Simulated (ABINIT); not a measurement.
A calculation with ABINIT 10.8.3 (patched build) of GeAs (native input, structure typed inline):

Contents of run.abi:

```
# Pseudopotentials
pp_dirpath "./"
pseudos "As.GGA_PBE-JTH.xml, Ge.GGA_PBE-JTH.xml"

# Structure
acell 3*1.0
rprim
    -3.5273533356     3.5273533356     5.7240503514
     3.5273533356    -3.5273533356     5.7240503514
     3.5273533356     3.5273533356    -5.7240503514
ntypat 2
znucl 33 32
natom 2
typat 1 2
xred
     0.4159460000     0.4159460000     0.0000000000
     0.9980540000     0.9980540000     0.0000000000

# Plane-wave basis
ecut 22.0
pawecutdg 44.0

# k points
kptopt 1
ngkpt 10 10 10
nshiftk 1
shiftk 0.0 0.0 0.0

# Exchange and correlation
ixc 11

# Bands and occupations
nband 19
occopt 3
tsmear 0.05 eV

# SCF cycle
nstep 100
tolvrs 1.0e-9

# Output
iomode 3
prtwf 0
prtden 0
prteig 0
prtebands 0
enunit 2
```

Potentials or basis: JTH PAW PBE v2.0.

Command:

```bash
$ abinit run.abi > log 2>&1
```

Measurements of this composition are mostly on another form, of space group No. 12.

Problem. Write the same calculation in another form: ASE script, structure typed inline.

Solution. As run:

File run.py:

```python
import json, os
import numpy as np
from ase.units import GPa
from ase.calculators.abinit import Abinit, AbinitProfile
from ase import Atoms

atoms = Atoms(['As', 'Ge'],
              cell=[[-1.866595, 1.866595, 3.029037], [1.866595, -1.866595, 3.029037], [1.866595, 1.866595, -3.029037]],
              scaled_positions=[[0.415946, 0.415946, 0.0], [0.998054, 0.998054, 0.0]],
              pbc=True)

profile = AbinitProfile(command='abinit', pp_paths=[os.path.abspath('pseudos')])
params = dict(
    pps='pawxml', xc='PBE',
    ecut=598.6505,
    pawecutdg=1197.301,
    kptopt=1,
    ngkpt=[10, 10, 10],
    nshiftk=1,
    shiftk=[0.0, 0.0, 0.0],
    ixc=11,
    nband=19,
    occopt=3,
    tsmear=0.05,
    nstep=100,
    tolvrs=1e-09,
    prtwf=0,
    prtden=0,
)

atoms.calc = Abinit(profile=profile, directory='run', **params)
energy = atoms.get_potential_energy()
forces = atoms.get_forces()
stress = atoms.get_stress()
print(f'energy {energy:.6f} eV')
print('forces (eV/A)')
print(np.round(forces, 5))
print('stress (GPa, Voigt, tension positive)', np.round(stress / GPa, 4))
json.dump(dict(energy=energy, forces=forces.tolist(), stress=stress.tolist(), cell=atoms.cell.tolist(), frac=atoms.get_scaled_positions(wrap=False).tolist()), open('results.json', 'w'))
```

Potentials or basis: JTH PAW PBE v2.0.

The run is started by

```console
$ python run.py
```

Both were run:

|  | native input, structure typed inline | ASE script, structure typed inline |
| --- | --- | --- |
| Pressure | -0.3 GPa | -0.3 GPa |
| Largest force | 0.012 eV/Å | 0.012 eV/Å |
| Band gap on the k mesh | none (metal or under the smearing width) | none (metal or under the smearing width) |
| Valence electrons inside the program's atomic spheres | As 12.61; Ge 12.21 | As 12.61; Ge 12.21 |

Keys that steer only the numerical path or the files written may differ.

Cost: two timed runs behind this (PBE single point; inputs of 2 atoms) took 2 min of wall time each, on one thread of Arm Neoverse V1. The hosts were shared with other jobs, which can slow a run.
